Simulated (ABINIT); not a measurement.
# In2Te3 (R-3m) in ABINIT: reference runs

Aim: a first look at In2Te3 with PBE, on the cell as given.

Everything below comes from runs of ABINIT 10.8.3 (patched build). Logs are shortened: lines on timing, memory, paths and dates and some standing lists are left out, and cuts for length are marked. The log counts tension as positive stress, the text compression.

## 1. Starting point

It takes space group R-3m (No. 166, trigonal). The conventional cell has a = 4.348 Å, b = 4.348 Å, c = 29.367 Å, α = 90.00°, β = 90.00°, γ = 120.00°. Te (site symmetry -3m) is surrounded by 6 In at 3.20 Å. Te (site symmetry 3m) is surrounded by 3 In at 2.93 Å. Around In (site symmetry 3m) lie 6 Te at 2.93 to 3.20 Å.

Measurements of this composition are mostly on another form, of space group No. 44.

## 2. Single point, PBE

run.abi

```
# Pseudopotentials
pp_dirpath "./"
pseudos "Te.GGA_PBE-JTH.xml, In.GGA_PBE-JTH.xml"

# Structure
structure "poscar:POSCAR"
natom 5

# Plane-wave basis
ecut 22.0
pawecutdg 44.0

# k points
kptopt 1
ngkpt 7 7 7
nshiftk 1
shiftk 0.0 0.0 0.0

# Exchange and correlation
ixc 11

# Bands and occupations
nband 27
occopt 3
tsmear 0.00183747

# SCF cycle
nstep 100
tolvrs 1.0e-9

# Output
iomode 3
prtwf 0
prtden 0
prteig 0
prtebands 0
enunit 1
```

POSCAR

```
In2Te3
1.0
    2.1740986131      1.2552164195      9.7890239315
   -2.1740986131      1.2552164195      9.7890239315
    0.0000000000     -2.5104328390      9.7890239315
Te In
3 2
Direct
    0.0000000000      0.0000000000      0.0000000000  Te
    0.7855140000      0.7855140000      0.7855140000  Te
    0.2144860000      0.2144860000      0.2144860000  Te
    0.4007080000      0.4007080000      0.4007080000  In
    0.5992920000      0.5992920000      0.5992920000  In
```

Potentials or basis: JTH PAW PBE v2.0.

The run is started by

```
abinit run.abi > log 2>&1
```

run.abo:

```text
.Version 10.8.3 of ABINIT
 Symmetries : space group R-3 m (#166); Bravais hR (rhombohedral)
================================================================================
 Values of the parameters that define the memory need of the present run
     intxc =       0    ionmov =       0      iscf =      17    lmnmax =      18
     lnmax =       6     mgfft =      90  mpssoang =       3    mqgrid =    3001
     natom =       5  nloc_mem =       2    nspden =       1   nspinor =       1
    nsppol =       1      nsym =      12    n1xccc =       1    ntypat =       2
    occopt =       3   xclevel =       2
       mpw =        5356          nfft =      729000          nkpt =          44
 PAW method is used; the additional fine FFT grid is defined by:
   mgfftf=       120    nfftf =   1728000
================================================================================
================================================================================

--------------------------------------------------------------------------------
------------- Echo of variables that govern the present computation ------------
--------------------------------------------------------------------------------
 -outvars: echo values of preprocessed input variables --------
            acell      1.0000000000E+00  1.0000000000E+00  1.0000000000E+00 Bohr
              amu      1.27600000E+02  1.14820000E+02
             ecut      2.20000000E+01 Hartree
           enunit           1
              ixc          11
         kptrlatt        7    0    0      0    7    0      0    0    7
          kptrlen      5.75183133E+01
            natom           5
            nband          27
            ngfft          90      90      90
          ngfftdg         120     120     120
             nkpt          44
            nstep         100
             nsym          12
           ntypat           2
           occopt           3
        pawecutdg      4.40000000E+01 Hartree
         pawxcdev           0
           prtden           0
        prtebands           0
           prteig           0
            prtwf           0
            rprim      4.1084509495E+00  2.3720152616E+00  1.8498574270E+01
                      -4.1084509495E+00  2.3720152616E+00  1.8498574270E+01
                       0.0000000000E+00 -4.7440305232E+00  1.8498574270E+01
          spgroup         166
           tolvrs      1.00000000E-09
           tsmear      1.83747000E-03 Hartree
            typat      1  1  1  2  2
           useylm           1
           xangst      0.0000000000E+00  0.0000000000E+00  0.0000000000E+00
                       7.0382891697E-17  7.8001917615E-18  2.3068246034E+01
                      -8.4466471188E-18 -9.9334772583E-17  6.2988257609E+00
                       1.7813661443E-16  3.6102377536E-17  1.1767620605E+01
                       6.3236819380E-17  5.9542494784E-17  1.7599451190E+01
            xcart      0.0000000000E+00  0.0000000000E+00  0.0000000000E+00
                       1.3300438926E-16  1.4740226159E-17  4.3592667209E+01
                      -1.5961849737E-17 -1.8771551496E-16  1.1903055603E+01
                       3.3662941426E-16  6.8223606036E-17  2.2237580096E+01
                       1.1950026970E-16  1.1251900799E-16  3.3258142715E+01
             xred      0.0000000000E+00  0.0000000000E+00  0.0000000000E+00
                       7.8551400000E-01  7.8551400000E-01  7.8551400000E-01
                       2.1448600000E-01  2.1448600000E-01  2.1448600000E-01
                       4.0070800000E-01  4.0070800000E-01  4.0070800000E-01
                       5.9929200000E-01  5.9929200000E-01  5.9929200000E-01
            znucl       52.00000   49.00000

================================================================================

 chkinp: Checking input parameters for consistency.

================================================================================
== DATASET  1 ==================================================================

--- !DatasetInfo
iteration_state: {dtset: 1, }
dimensions: {natom: 5, nkpt: 44, mband: 27, nsppol: 1, nspinor: 1, nspden: 1, mpw: 5356, }
cutoff_energies: {ecut:  22.0, pawecutdg:  44.0, }
electrons: {nelect:   4.40000000E+01, charge:   0.00000000E+00, occopt:   3.00000000E+00, tsmear:   1.83747000E-03, }
meta: {optdriver: 0, ionmov: 0, optcell: 0, iscf: 17, paral_kgb: 0, }
...

 Exchange-correlation functional for the present dataset will be:
  GGA: Perdew-Burke-Ernzerhof functional - ixc=11
  J.P.Perdew, K.Burke, M.Ernzerhof, PRL 77, 3865 (1996)

 Real(R)+Recip(G) space primitive vectors, cartesian coordinates (Bohr,Bohr^-1):
 R(1)=  4.1084509  2.3720153 18.4985743  G(1)=  0.1217004  0.0702637  0.0180194
 R(2)= -4.1084509  2.3720153 18.4985743  G(2)= -0.1217004  0.0702637  0.0180194
 R(3)=  0.0000000 -4.7440305 18.4985743  G(3)=  0.0000000 -0.1405275  0.0180194
 Unit cell volume ucvol=  1.0816459E+03 bohr^3
 Angles (23,13,12)=  2.48467395E+01  2.48467395E+01  2.48467395E+01 degrees
[... 103 lines left out ...]
 Atom  Sphere_radius  Integrated_density
    1        2.31107          3.09878127
    2        2.31107          3.10609845
    3        2.31107          3.10609845
    4        2.50645         11.05467669
    5        2.50645         11.05467669

================================================================================

 ----iterations are completed or convergence reached----

 Mean square residual over all n,k,spin=   17.198E-08; max=  34.037E-06
 reduced coordinates (array xred) for    5 atoms
       0.000000000000      0.000000000000      0.000000000000
       0.785514000000      0.785514000000      0.785514000000
       0.214486000000      0.214486000000      0.214486000000
       0.400708000000      0.400708000000      0.400708000000
       0.599292000000      0.599292000000      0.599292000000
 rms dE/dt=  9.3427E-03; max dE/dt=  1.1638E-02; dE/dt below (all hartree)
    1       0.000000000000      0.000000000000      0.000000000000
    2       0.009098214090      0.009098214090      0.009098214090
    3      -0.009098214090     -0.009098214090     -0.009098214090
    4       0.011637667894      0.011637667894      0.011637667894
    5      -0.011637667894     -0.011637667894     -0.011637667894

 cartesian coordinates (angstrom) at end:
    1      0.00000000000000     0.00000000000000     0.00000000000000
    2      0.00000000000000     0.00000000000000    23.06824603358487
    3     -0.00000000000000    -0.00000000000000     6.29882576091513
    4      0.00000000000000     0.00000000000000    11.76762060463050
    5      0.00000000000000     0.00000000000000    17.59945118986949

 cartesian forces (hartree/bohr) at end:
    1      0.00000000000000    -0.00000000000000    -0.00000000000000
    2     -0.00000000000000    -0.00000000000000    -0.00049183326005
    3      0.00000000000000     0.00000000000000     0.00049183326005
    4     -0.00000000000000     0.00000000000000    -0.00062911161279
    5      0.00000000000000    -0.00000000000000     0.00062911161279
 frms,max,avg= 2.9158907E-04 6.2911161E-04   0.000E+00  0.000E+00  0.000E+00 h/b

 cartesian forces (eV/Angstrom) at end:
    1      0.00000000000000    -0.00000000000000    -0.00000000000000
    2     -0.00000000000000    -0.00000000000000    -0.02529108310269
    3      0.00000000000000     0.00000000000000     0.02529108310269
    4     -0.00000000000000     0.00000000000000    -0.03235021982504
    5      0.00000000000000    -0.00000000000000     0.03235021982504
 frms,max,avg= 1.4994113E-02 3.2350220E-02   0.000E+00  0.000E+00  0.000E+00 e/A
 length scales=  1.000000000000  1.000000000000  1.000000000000 bohr
              =  0.529177210544  0.529177210544  0.529177210544 angstroms
 Fermi (or HOMO) energy (eV) =  -3.25372   Average Vxc (eV)=  -9.27481
 Eigenvalues (   eV  ) for nkpt=  44  k points:
 kpt#   1, nband= 27, wtk=  0.00292, kpt=  0.0000  0.0000  0.0000 (reduced coord)
 -17.70141  -17.70141  -17.69549  -17.69549  -17.66871  -17.66609  -17.64191  -17.64191
 -17.63654  -17.63654  -15.09723  -14.18061  -14.10785   -8.25060   -7.40004   -4.07864
  -4.07864   -3.98883   -3.98883   -3.60884   -3.60884   -3.29919   -3.05937   -1.01668
  -0.86824   -0.01214   -0.01214
 prteigrs : prtvol=0 or 1, do not print more k-points.

--- !EnergyTerms
iteration_state     : {dtset: 1, }
comment             : Components of total free energy in Hartree
kinetic             :  3.52069780302743E+01
hartree             :  5.39226031704876E+01
xc                  : -2.72618476628921E+01
Ewald energy        : -9.51672159605556E+01
psp_core            :  1.55306547800207E+01
local_psp           : -1.41648728991165E+02
PAW spherical_terms :  1.83309219175515E+01
internal            : -1.41086634716279E+02
'-kT*entropy'       : -4.56012644078348E-04
total_energy        : -1.41087090728923E+02
total_energy_eV     : -3.83917532014648E+03
...

--- !EnergyTermsDC
iteration_state     : {dtset: 1, }
comment             : '"Double-counting" decomposition of free energy'
band_energy         : -1.99179668096963E+01
Ewald energy        : -9.51672159605556E+01
psp_core            :  1.55306547800207E+01
xc_dc               : -6.27823209117220E+01
PAW spherical_terms :  2.12502111045847E+01
internal            : -1.41086637797368E+02
'-kT*entropy'       : -4.56012644078348E-04
total_energy_dc     : -1.41087093810012E+02
total_energy_dc_eV  : -3.83917540398720E+03
...

--- !EnergyTermsWithPAWCore
iteration_state     : {dtset: 1, }
comment             : 'Components of total free energy, including PAW core contributions'
Total energy        : -3.21472806067573E+04
Total energy DC     : -3.21472806098384E+04
Total energy (eV)   : -8.74772069348408E+05
Total energy DC (eV): -8.74772069432248E+05
...

 Cartesian components of stress tensor (hartree/bohr^3)
  sigma(1 1)=  9.28865208E-06  sigma(3 2)=  0.00000000E+00
  sigma(2 2)=  9.28865249E-06  sigma(3 1)=  0.00000000E+00
  sigma(3 3)=  1.41070502E-05  sigma(2 1)=  0.00000000E+00

-Cartesian components of stress tensor (GPa)         [Pressure= -3.2054E-01 GPa]
- sigma(1 1)=  2.73281579E-01  sigma(3 2)=  0.00000000E+00
- sigma(2 2)=  2.73281591E-01  sigma(3 1)=  0.00000000E+00
- sigma(3 3)=  4.15043747E-01  sigma(2 1)=  0.00000000E+00

== END DATASET(S) ==============================================================
================================================================================

 -outvars: echo values of variables after computation  --------
            acell      1.0000000000E+00  1.0000000000E+00  1.0000000000E+00 Bohr
           etotal     -1.4108709381E+02
            fcart      8.5591384617E-20 -0.0000000000E+00 -0.0000000000E+00
                      -2.1015081454E-19 -2.1353416317E-19 -4.9183326005E-04
                       3.8133358377E-19  2.1353416317E-19  4.9183326005E-04
                      -4.5838143093E-19  1.3026462635E-20 -6.2911161279E-04
                       2.0160727708E-19 -1.3026462635E-20  6.2911161279E-04
            rprim      4.1084509495E+00  2.3720152616E+00  1.8498574270E+01
                      -4.1084509495E+00  2.3720152616E+00  1.8498574270E+01
                       0.0000000000E+00 -4.7440305232E+00  1.8498574270E+01
           strten      9.2886520804E-06  9.2886524942E-06  1.4107050226E-05
                       0.0000000000E+00  0.0000000000E+00  0.0000000000E+00
           xangst      0.0000000000E+00  0.0000000000E+00  0.0000000000E+00
                       7.0382891697E-17  7.8001917615E-18  2.3068246034E+01
                      -8.4466471188E-18 -9.9334772583E-17  6.2988257609E+00
                       1.7813661443E-16  3.6102377536E-17  1.1767620605E+01
                       6.3236819380E-17  5.9542494784E-17  1.7599451190E+01
             xred      0.0000000000E+00  0.0000000000E+00  0.0000000000E+00
                       7.8551400000E-01  7.8551400000E-01  7.8551400000E-01
                       2.1448600000E-01  2.1448600000E-01  2.1448600000E-01
                       4.0070800000E-01  4.0070800000E-01  4.0070800000E-01
                       5.9929200000E-01  5.9929200000E-01  5.9929200000E-01
 Calculation completed.
```

It took 20 min on 1 thread of Arm Neoverse V1, shared host; peak memory 0.9 GiB.

What came out:

```
Free energy                                           : -3839.1754 eV
Pressure                                              : -0.3 GPa
Largest force                                         : 0.032 eV/Å
Band gap on the k mesh                                : none (metal or under the smearing width)
Valence electrons inside the program's atomic spheres : Te 3.10, 3.11; In 11.05
```

Forces in eV/Å, atoms in the order of the input:
```
Te   0.000  0.000  0.000
Te   0.000  0.000 -0.025
Te   0.000  0.000  0.025
In   0.000  0.000 -0.032
In   0.000  0.000  0.032
```

Spin-orbit coupling is left out, which matters for the levels of Te.

## 3. Single point, PBE

run.py

```python
import json, os
import numpy as np
from ase.units import GPa
from ase.calculators.abinit import Abinit, AbinitProfile
from ase.io import read

atoms = read('In2Te3.xyz')

profile = AbinitProfile(command='abinit', pp_paths=[os.path.abspath('pseudos')])
params = dict(
    pps='pawxml', xc='PBE',
    ecut=598.6505,
    pawecutdg=1197.301,
    kptopt=1,
    ngkpt=[7, 7, 7],
    nshiftk=1,
    shiftk=[0.0, 0.0, 0.0],
    ixc=11,
    nband=27,
    occopt=3,
    tsmear=0.05,
    nstep=100,
    tolvrs=1e-09,
    prtwf=0,
    prtden=0,
)

atoms.calc = Abinit(profile=profile, directory='run', **params)
energy = atoms.get_potential_energy()
forces = atoms.get_forces()
stress = atoms.get_stress()
print(f'energy {energy:.6f} eV')
print('forces (eV/A)')
print(np.round(forces, 5))
print('stress (GPa, Voigt, tension positive)', np.round(stress / GPa, 4))
json.dump(dict(energy=energy, forces=forces.tolist(), stress=stress.tolist(), cell=atoms.cell.tolist(), frac=atoms.get_scaled_positions(wrap=False).tolist()), open('results.json', 'w'))
```

In2Te3.xyz

```xyz
5
Lattice="2.1740986131 1.2552164195 9.7890239315 -2.1740986131 1.2552164195 9.7890239315 0.0000000000 -2.5104328390 9.7890239315" Properties=species:S:1:pos:R:3 pbc="T T T"
Te     0.0000000000      0.0000000000      0.0000000000
Te     0.0000000000      0.0000000000     23.0682460336
Te     0.0000000000      0.0000000000      6.2988257609
In     0.0000000000      0.0000000000     11.7676206046
In     0.0000000000      0.0000000000     17.5994511899
```

Potentials or basis: JTH PAW PBE v2.0.

The run is started by

```
python run.py
```

It took 20 min on 1 thread of Arm Neoverse V1, shared host; peak memory 0.9 GiB.

The run converged. Its results:

| Quantity | Value |
| --- | --- |
| Free energy | -3839.1754 eV |
| Pressure | -0.3 GPa |
| Largest force | 0.032 eV/Å |
| Band gap on the k mesh | none (metal or under the smearing width) |
| Valence electrons inside the program's atomic spheres | Te 3.10, 3.11; In 11.05 |

Forces on the atoms (eV/Å):
```
Te   0.000  0.000  0.000
Te   0.000  0.000 -0.025
Te   0.000  0.000  0.025
In   0.000  0.000 -0.032
In   0.000  0.000  0.032
```

Stress tensor (GPa, compression positive):
```
-0.27  0.00  0.00
 0.00 -0.27  0.00
 0.00  0.00 -0.42
```

Levels at points of the mesh, in eV from the Fermi level:
| k point | band 18 | band 19 | band 20 | band 21 | band 22 | band 23 | band 24 | band 25 | band 26 | band 27 |
| --- | --- | --- | --- | --- | --- | --- | --- | --- | --- | --- |
| (0.00, 0.00, 0.00) | -0.74 | -0.74 | -0.36 | -0.36 | -0.05 | 0.19 | 2.24 | 2.39 | 3.24 | 3.24 |
